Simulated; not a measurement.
# Ba on a Zn site in ZnSe, calculated

Level of theory: PBE, no spin polarisation, scalar-relativistic; plane waves to 420 eV (PAW set soft_2), k-mesh 2×2×2 shifted by half a step.

The relaxed host crystal (Kohn–Sham gap 1.15 eV):

```yaml
crystal:
  lattice:
    - [0.00000, 2.86588, 2.86588]
    - [2.86588, 0.00000, 2.86588]
    - [2.86588, 2.86588, 0.00000]
  atoms:
    - { symbol: Zn, position: [0.00000, 0.00000, 0.00000] }
    - { symbol: Se, position: [0.75000, 0.75000, 0.75000] }
```

Supercell of 32 atoms, rows of the matrix [[-1,3,-1],[3,-1,-1],[-1,-1,-1]] times the cell vectors; Ba on a Zn site at (0.000, 0.000, 0.000) in fractions of the cell above. Atoms are relaxed at the host's cell.

Distances from the Ba atom (Å), by shell of the perfect crystal:

```csv
shell,perfect crystal,"relaxed, charge 0"
4 Se,2.48,2.99
```

```tsv
charge	gap of the cell on the mesh (eV)	carriers
0	2.75	none in the bands
```

On this mesh the host's own supercell has a gap of 2.97 eV.

Formation energy of the neutral defect: -0.73 eV, taking atoms from and to the elements' standard states (no corrections for gases), so it belongs to those chemical potentials alone.

A negative value doesn't mean that the atoms enter by themselves: with the elements as reservoirs, compounds of them would form first.

Caveats: semilocal functionals make gaps too small, which shifts levels too; small supercell, so energies and levels can be off by tenths of an eV; the atoms kept the symmetry of the start, so a distorted state could lie lower.

Ba pushes its four Se neighbours outward, from 2.48 to 2.99 Å, as expected when the much larger Ba²⁺ replaces Zn²⁺. The relaxed bonds are still shorter than those in rock-salt BaSe, which probably reflects both the lower coordination and compression by the surrounding lattice.

The negative formation energy, -0.73 eV, therefore doesn't indicate a good size match. Ba metal is far more electropositive than Zn, and the energy gained by oxidising it while releasing Zn metal outweighs the elastic cost. Measured against BaSe instead, the substitution would probably cost energy, in line with the poor fit of Ba in a tetrahedral lattice.

Both metals supply two valence electrons, so the neutral substitution leaves no carriers in the bands. The sampled gap narrows from 2.97 to 2.75 eV, which may come from local strain or from the changed cation orbitals at the band edges. Because the mesh misses the zone centre, where ZnSe has its direct gap, this narrowing can't be read as a shift of the optical edge.

Timing: 4 of the runs behind this (inputs of 2 to 32 atoms) took 1.2 to 82 s of wall time each, on 8 threads of Arm Neoverse V1. Among them: PBE cell relaxation (2 atoms), 2 s; PBE single point (32 atoms), 13 s; PBE relaxation (32 atoms), 82 s. Launch command: `dft run input.yaml --threads 8 --pin off --max-ram 16384MiB --backend cpu --events-out ev --progress --plain --runs-dir out`. Each time covers all that its run computed. The machines were shared, so the times are rough. The program was a development build.
